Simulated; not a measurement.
Below is the output of a Python script on the DFT code, driven from Python that makes a calculation of the elastic constants of ZnGeP2, space group P-4m2. Write a script that gives it. Level of theory: PBEsol, PAW, cutoff 558 eV, 6×6×4 k-points, cold smearing of 0.1 eV.

Contents of `zngep2.vasp`:
```text
ZnGeP2
1.0
   3.84694900    0.00000000    0.00000000
   0.00000000    3.84694900    0.00000000
   0.00000000    0.00000000    5.51597100
Zn Ge P
1 1 2
Direct
   0.00000000    0.00000000    0.00000000
   0.50000000    0.50000000    0.50000000
   0.00000000    0.50000000    0.24621000
   0.50000000    0.00000000    0.75379000
```

Running `python elastic.py` prints:
```text
C11 = 119.7 GPa
C12 = 40.9 GPa
C13 = 46.7 GPa
C22 = 119.7 GPa
C23 = 46.7 GPa
C33 = 117.0 GPa
C44 = 59.1 GPa
C55 = 59.1 GPa
C66 = 31.4 GPa
smallest eigenvalue of C: 31.4 GPa; tensor positive definite: True
Voigt K 69.4 G 44.7; Reuss K 69.4 G 41.7; universal anisotropy index 0.364
```

One script that gives this output:

`elastic.py`
```python
"""Elastic constants of ZnGeP2."""

from dataclasses import dataclass

import dft as az
from ase.io import read
import numpy as np


@dataclass
class Options:
    smearing: str = "cold"
    scf_tol: float = 1e-10
    functional: str = "pbesol"
    kmesh: tuple[int, ...] = (6, 6, 4)


cfg = Options()


def main() -> None:
    atoms = read("zngep2.vasp", format="vasp")
    crystal = az.Crystal.from_ase(atoms)

    calc = (
        crystal.calculation()
        .occupations(cfg.smearing)
        .basis(41 * az.Ry)
        .scf(tolerance=cfg.scf_tol)
        .functional(cfg.functional)
        .kpoints(*cfg.kmesh)
    )
    done = calc.elastic("relaxed_ion").run(threads=1)
    elastic = done.elastic

    C = np.asarray(elastic.c_gpa)
    for i in range(6):
        for j in range(i, 6):
            if abs(C[i, j]) > 0.05:
                print(f"C{i + 1}{j + 1} = {C[i, j]:.1f} GPa")
    print("smallest eigenvalue of C:", round(elastic.stability.min_eigenvalue_gpa, 1), "GPa; tensor positive definite:", elastic.stability.min_eigenvalue_gpa > 0)
    # averaged moduli need a positive definite tensor
    if elastic.stability.min_eigenvalue_gpa > 0:
        m = elastic.moduli
        anisotropy = 5 * m.g_voigt_gpa / m.g_reuss_gpa + m.k_voigt_gpa / m.k_reuss_gpa - 6
        print(f"Voigt K {m.k_voigt_gpa:.1f} G {m.g_voigt_gpa:.1f}; Reuss K {m.k_reuss_gpa:.1f} G {m.g_reuss_gpa:.1f}; universal anisotropy index {anisotropy:.3f}")


if __name__ == "__main__":
    main()
```

What to keep in mind:
- Cold and Methfessel-Paxton smearing aren't meant for a gap as narrow as their width.
- A positive definite tensor excludes instabilities under uniform strain alone; phonons elsewhere in the zone can still be imaginary.
- The gap on the mesh is very small: such values hang on mesh and functional, which can close or open them.
- The structure comes from a database of computed cells and needn't be a stable or known phase.
- The constants belong to the cell that was strained; where it wasn't relaxed first it may be under stress.
- Hardware and time: 8.4 min on 1 thread of Arm Neoverse V2, with other jobs on the host, peak memory 0.58 GiB.

(A comment or docstring line of the script was reworded after the run, the code is as it ran.)
